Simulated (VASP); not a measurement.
Input of a VASP 6.6.1 run:

The input INCAR:

```
SYSTEM = MgSn
PREC = Accurate ; ENCUT = 520
EDIFF = 1E-6 ; ISMEAR = 0
SIGMA = 0.1 ; LREAL = .FALSE.
LASPH = .TRUE. ; NELM = 100
ALGO = Normal ; ISIF = 2
LWAVE = .FALSE. ; LCHARG = .FALSE.
GGA = PS ; NBANDS = 15
```

Contents of KPOINTS:

```
regular mesh
0
G
  12 12 12
  0 0 0
```

File POSCAR:

```
MgSn
1.0
    0.0000000000      3.0928143759      3.0928143759
    3.0928143759      0.0000000000      3.0928143759
    3.0928143759      3.0928143759      0.0000000000
Mg Sn
1 1
Direct
    0.0000000000      0.0000000000      0.0000000000
    0.5000000000      0.5000000000      0.5000000000
```

Potentials or basis: VASP PAW PBE potentials, release 64 (Mg, Sn_d).

Run with:

```sh
$ cat potpaw_PBE.64/Mg/POTCAR potpaw_PBE.64/Sn_d/POTCAR > POTCAR
$ mpirun -np 1 vasp_std > vasp.out
```

Estimate the pressure.

-4.3 GPa.

What does it give for the band gap on the k mesh?

None (metal or under the smearing width).

Caveat: the PAW data sets were made with another functional, which shifts forces and pressure a little.

Time and hardware: the PBEsol single point behind this (2 atoms in its input) needed 50 s on one MPI rank of Intel Xeon Platinum 8488C (Sapphire Rapids). The host was shared with other jobs.
